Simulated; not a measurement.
# B$_{24}$P$_{24}$H: course of a relaxation

These are results of DFT PBE, scalar-relativistic, plane waves, PAW, not measurements. Run with 420 eV cutoff, 2×2×2 k-mesh, shifted by half a step, Gaussian smearing of 0.01 eV, no spin polarisation.

What was changed: H interstitial, charge -1, atoms relaxed at the host's cell.

In a supercell of 49 atoms the defect feels its periodic images.

Spin polarisation was left out.

Command:

```bash
dft run input.yaml --threads 4 --pin off --max-ram 10240MiB --backend cpu --events-out ev --progress --plain --runs-dir out
```

Input:

```yaml
crystal:
  lattice:
    - [3.1997435155, 5.5421183401, 5.3056159633]
    - [-6.3994870311, -1.0e-10, 5.3056159633]
    - [3.1997435156, -5.5421183401, 5.3056159633]
  atoms:
    - { symbol: B, position: [0.3331971002, 0.4999156547, 0.6663617408] }
    - { symbol: B, position: [0.6662303592, 0.8328302007, -0.0004108026] }
    - { symbol: B, position: [0.4999156547, 0.6663617408, 0.3331971002] }
    - { symbol: B, position: [0.5002844366, 0.1665701561, 0.8326230155] }
    - { symbol: B, position: [0.3350858487, -0.0004442242, 0.167274169] }
    - { symbol: B, position: [0.6663617408, 0.3331971002, 0.4999156547] }
    - { symbol: B, position: [-0.0004108026, 0.6662303592, 0.8328302007] }
    - { symbol: B, position: [0.8326230155, 0.5002844366, 0.1665701561] }
    - { symbol: B, position: [0.1665701561, 0.8326230155, 0.5002844366] }
    - { symbol: B, position: [0.8328302007, -0.0004108026, 0.6662303592] }
    - { symbol: B, position: [0.167274169, 0.3350858487, -0.0004442242] }
    - { symbol: B, position: [-0.0004442242, 0.167274169, 0.3350858487] }
    - { symbol: B, position: [0.1665705456, 0.4999012417, 0.3332456829] }
    - { symbol: B, position: [0.499819366, 0.8330574186, 0.6664056732] }
    - { symbol: B, position: [0.3335061572, 0.6664859795, -0.0001786827] }
    - { symbol: B, position: [0.3332456829, 0.1665705456, 0.4999012417] }
    - { symbol: B, position: [0.1658646859, -0.0005453325, 0.8329613121] }
    - { symbol: B, position: [0.4999012417, 0.3332456829, 0.1665705456] }
    - { symbol: B, position: [0.8330574186, 0.6664056732, 0.499819366] }
    - { symbol: B, position: [0.6664056732, 0.499819366, 0.8330574186] }
    - { symbol: B, position: [-0.0005453325, 0.8329613121, 0.1658646859] }
    - { symbol: B, position: [0.6664859795, -0.0001786827, 0.3335061572] }
    - { symbol: B, position: [-0.0001786827, 0.3335061572, 0.6664859795] }
    - { symbol: B, position: [0.8329613121, 0.1658646859, -0.0005453325] }
    - { symbol: P, position: [0.4579454575, 0.62454803, 0.7911136761] }
    - { symbol: P, position: [0.7901818849, 0.957356128, 0.124626638] }
    - { symbol: P, position: [0.62454803, 0.7911136761, 0.4579454575] }
    - { symbol: P, position: [0.6240050266, 0.2914996595, 0.9577248688] }
    - { symbol: P, position: [0.4584053712, 0.1247914171, 0.2916085576] }
    - { symbol: P, position: [0.7911136761, 0.4579454575, 0.62454803] }
    - { symbol: P, position: [0.124626638, 0.7901818849, 0.957356128] }
    - { symbol: P, position: [0.9577248688, 0.6240050266, 0.2914996595] }
    - { symbol: P, position: [0.2914996595, 0.9577248688, 0.6240050266] }
    - { symbol: P, position: [0.957356128, 0.124626638, 0.7901818849] }
    - { symbol: P, position: [0.2916085576, 0.4584053712, 0.1247914171] }
    - { symbol: P, position: [0.1247914171, 0.2916085576, 0.4584053712] }
    - { symbol: P, position: [0.2912734613, 0.6246818116, 0.4578324283] }
    - { symbol: P, position: [0.6243244977, 0.9578594379, 0.7911621961] }
    - { symbol: P, position: [0.4581920062, 0.7909257545, 0.124562356] }
    - { symbol: P, position: [0.4578324283, 0.2912734613, 0.6246818116] }
    - { symbol: P, position: [0.2901500255, 0.1246100954, 0.958934333] }
    - { symbol: P, position: [0.6246818116, 0.4578324283, 0.2912734613] }
    - { symbol: P, position: [0.9578594379, 0.7911621961, 0.6243244977] }
    - { symbol: P, position: [0.7911621961, 0.6243244977, 0.9578594379] }
    - { symbol: P, position: [0.1246100954, 0.958934333, 0.2901500255] }
    - { symbol: P, position: [0.7909257545, 0.124562356, 0.4581920062] }
    - { symbol: P, position: [0.124562356, 0.4581920062, 0.7909257545] }
    - { symbol: P, position: [0.958934333, 0.2901500255, 0.1246100954] }
    - { symbol: H, position: [0.0706287342, 0.0706287342, 0.0706287342] }
  host:
    lattice:
      - [3.1997435155, 0.0, 0.0]
      - [-1.5998717578, 2.77105917, 0.0]
      - [0.0, 0.0, 5.3056159633]
    atoms:
      - { symbol: B, position: [0.6666666667, 0.3333333333, 0.500379115] }
      - { symbol: B, position: [0.3333333333, 0.6666666667, 0.000379115] }
      - { symbol: P, position: [0.6666666667, 0.3333333333, 0.874620885] }
      - { symbol: P, position: [0.3333333333, 0.6666666667, 0.374620885] }
total_charge: -1
basis:
  ecutwfc: 420
  xc_grid: 2
kpoints:
  mp_grid: { grid: [2, 2, 2], shift: [0.5, 0.5, 0.5] }
hamiltonian:
  xc: pbe
scf:
  occupations: { method: gaussian, width: 0.01 }
output:
  forces: true
  stress: false
  eigenvalues: true
  charged_corrections:
    defect_position: [0.05555556, 0.05555556, 0.05555556]
    epsilon: [[9.0331, 0.0, 0.0], [0.0, 9.0331, 0.0], [0.0, 0.0, 9.5572]]
  write_density: true
  write_potential: true
  elf: true
  volumetric_format: npy
relax:
  adjacent_minimum: "off"
  f_tol: 0.025
  max_steps: 45
```

F is the free energy.

Steps:

```tsv
step	F − F(1) (eV)	largest force component (eV/Å)
1	0.0000	0.616
2	-0.0610	0.199
3	-0.0680	0.162
4	-0.0727	0.026
5	-0.0728	0.001
```

Relaxed structure:

```xyz
49
Lattice="3.1997 5.5421 5.3056 -6.3995 0.0000 5.3056 3.1997 -5.5421 5.3056" Properties=species:S:1:pos:R:3 pbc="T T T"
B    -0.0057   -1.8425    7.9539
B    -3.1955    3.6976    7.9545
B    -1.5928    0.9262    7.9539
B     3.1946   -1.8648    7.9499
B     1.6164    0.9346    2.6650
B     1.5985    0.9163    7.9539
B    -1.6045   -4.6162    7.9545
B     0.0176    3.6990    7.9499
B    -3.2123   -1.8342    7.9499
B     4.8000    0.9186    7.9545
B    -1.6176    0.9326    2.6650
B     0.0012   -1.8672    2.6650
B    -1.5999   -0.9234    5.3033
B    -1.6019   -0.9242   10.6095
B    -3.1966    1.8502    5.3076
B     1.5997   -0.9238    5.3033
B     3.1990   -3.6959    5.3000
B     0.0002    1.8472    5.3033
B     0.0006    1.8494   10.6095
B     1.6014   -0.9252   10.6095
B    -4.8002   -0.9225    5.3000
B     3.2006    1.8432    5.3076
B    -0.0040   -3.6935    5.3076
B     1.6012    4.6184    5.3000
P    -0.0005   -1.8444    9.9415
P    -3.1986    3.6920    9.9403
P    -1.5970    0.9227    9.9415
P     3.1937   -1.8512    9.9274
P     1.6025    0.9243    4.6394
P     1.5976    0.9217    9.9415
P    -1.5980   -4.6160    9.9403
P     0.0063    3.6915    9.9274
P    -3.2001   -1.8403    9.9274
P     4.7966    0.9241    9.9403
P    -1.6018    0.9256    4.6394
P    -0.0007   -1.8500    4.6394
P    -1.6090   -0.9229    7.2888
P    -1.6060   -0.9313   12.5968
P    -3.1946    1.8525    7.2923
P     1.6037   -0.9320    7.2888
P     3.1982   -3.7479    7.2623
P     0.0052    1.8548    7.2888
P    -0.0035    1.8564   12.5968
P     1.6095   -0.9252   12.5968
P    -4.8448   -0.8957    7.2623
P     3.2016    1.8403    7.2923
P    -0.0071   -3.6928    7.2923
P     1.6467    4.6436    7.2623
H     0.0000    0.0000    1.1741
```

The run converged. It took 52 s on 4 threads of AMD EPYC 7R43 64-Core Processor (Zen 3), on a shared host, peak memory 1.2 GiB.